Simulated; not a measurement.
Crystal: NbRu.

```
CELL_PARAMETERS angstrom
3.18400 0.00000 0.00000
0.00000 3.18400 0.00000
0.00000 0.00000 3.18400
ATOMIC_POSITIONS crystal
Ru 0.50000 0.50000 0.50000
Nb 0.00000 0.00000 0.00000
```

Program: an electronic-structure code. Alike in all runs: task projected density of states; potentials or basis built-in PAW; no spin polarisation; cell as given; k mesh 5 × 5 × 5; smearing fermi-dirac 0.05 eV; the mesh is coarse, so values aren't converged.

Q: Order these runs on this cell by their pressure, lowest first.
A. level PBEsol; cutoff (eV) 420
B. level r2SCAN; cutoff (eV) 500
C. level LDA; cutoff (eV) 420

A: C (-14.8 GPa), A (-10.2 GPa), B (-5.9 GPa).

Caveats: all runs use coarse meshes; the PAW data sets come from PBE, with cores solved anew for the run's functional, which leaves a small shift of forces and pressure; the density of states is complete only up to the lowest level of the last band computed.

Run times: 3 timed runs behind this (inputs of 2 atoms) took 1.1 to 2 s of wall time each, on 2 threads of Arm Neoverse V1. The hosts were shared, so the times are rough. The program was a development build.
